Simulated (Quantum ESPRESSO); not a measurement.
SbAs:

```
Sb As
1.0
     2.03271    1.17359    3.71659
    -2.03271    1.17359    3.71659
     0.00000   -2.34718    3.71659
Sb As
1 1
Direct
  0.77090 0.77090 0.77090
  0.22910 0.22910 0.22910
```

The cell is a database's computed one.

Base run:

- Program: Quantum ESPRESSO 7.5
- Functional: LDA
- Potentials or basis: PseudoDojo 0.4.1 SR LDA standard
- Cutoff: 1143 eV
- Density cutoff: 4572 eV
- k mesh: 8 × 8 × 8
- Occupations: fermi-dirac, width 0.05 eV
- Spin: no spin polarisation

Its results: band gap on the k mesh none (metal or under the smearing width); pressure -3.0 GPa; largest force 0.011 eV/Å.

**Question.** The run is repeated on the same cell with these changes: functional from LDA to PBEsol; potentials or basis from PseudoDojo 0.4.1 SR LDA standard to PseudoDojo 0.4.1 SR PBEsol standard. What comes out?

**Answer.** Band gap on the k mesh none (metal or under the smearing width); pressure -1.7 GPa; largest force 0.117 eV/Å.

Not every run made on this cell is shown here.

Wall times with 2 atoms in the input: PBEsol band structure, 2 min; LDA band structure, 2.1 min. They ran on one thread of Intel Xeon Platinum 8488C (Sapphire Rapids). Each time covers all that its run computed. The hosts were shared, so the times are rough.
